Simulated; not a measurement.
HfSeS under changes of volume

One of the cells (24.858 Å³/atom); the others are scaled copies at fixed shape and fractional positions:

```xyz
3
Lattice="3.7020 0.0000 0.0000 -1.8510 3.2061 0.0000 0.0000 0.0000 6.2832" Properties=species:S:1:pos:R:3 pbc="T T T"
Hf    0.0000    0.0000    6.2085
Se    0.0000    2.1374    1.5236
S     1.8510    1.0687    4.8342
```

The cell comes from a database or a generator and needn't be the stable form of this composition.

```yaml
Program: an electronic-structure code
Functional: PBEsol
Potentials_or_basis: all-electron LAPW, scalar-relativistic
Cutoff: 256 eV (chosen from the basis error)
Basis_error_allowed: 0.002 eV/atom
k_mesh: 8 × 8 × 5
Occupations: fermi-dirac, width 0.05 eV
Spin: no spin polarisation
```

| volume (Å³/atom) | energy over the lowest point (meV/atom) | pressure (GPa) | gap on the mesh (eV) | largest force (eV/Å) |
| --- | --- | --- | --- | --- |
| 23.367 | ? | ? | ? | ? |
| 23.864 | 4.02 | 2.3 | 0.64 | 0.571 |
| 24.361 | 0.00 | 0.4 | 0.68 | 0.305 |
| 24.858 | 1.65 | -1.4 | 0.72 | 0.077 |
| 25.355 | 8.40 | -2.9 | 0.75 | 0.238 |
| 25.853 | 19.79 | -4.4 | 0.78 | 0.442 |
| 26.350 | 35.34 | -5.6 | 0.81 | 0.632 |

**Question.** What does the run at 23.367 Å³/atom give?

**Answer.** Energy over the lowest point 14.33 meV/atom; pressure 4.4 GPa; gap on the mesh 0.60 eV; largest force 0.857 eV/Å.

Worked out: A Birch-Murnaghan fit of order 3 (a polynomial in V^(-2/3)) to the other rows has its minimum at 24.46 Å³/atom with B0 = V·E''(V) = 88 GPa and B' = 4.0 at fixed shape and positions, which overstates the stiffness. It gives 14.30 meV/atom at 23.367 Å³/atom, against the run's 14.33, and -dE/dV = 4.4 GPa, against 4.4. A straight line through the other rows of the gap, of slope 1.7 eV per unit of ln V, extrapolates to 0.61 eV, against the run's 0.60.

Energies are extrapolated to zero smearing.

Caveats: spin-orbit coupling is left out, which moves the levels of the heavy elements; an odd mesh through Γ misses points on the zone boundary, where band edges often lie; this functional lacks dispersion, which binds the layers, so the pressure and a relaxed spacing across them are unreliable.

The runs don't all hold the same shells in valence.

Cost: 7 timed runs behind this (PBEsol single point; inputs of 3 atoms) took 37 to 41 s of wall time each (median 38 s), on 2 threads of Arm Neoverse V1. Launch command: `dft run input.yaml --threads 2 --pin off --max-ram 6144MiB --backend cpu --events-out ev --progress --plain --runs-dir out`. The hosts were shared, and the program was a development build.
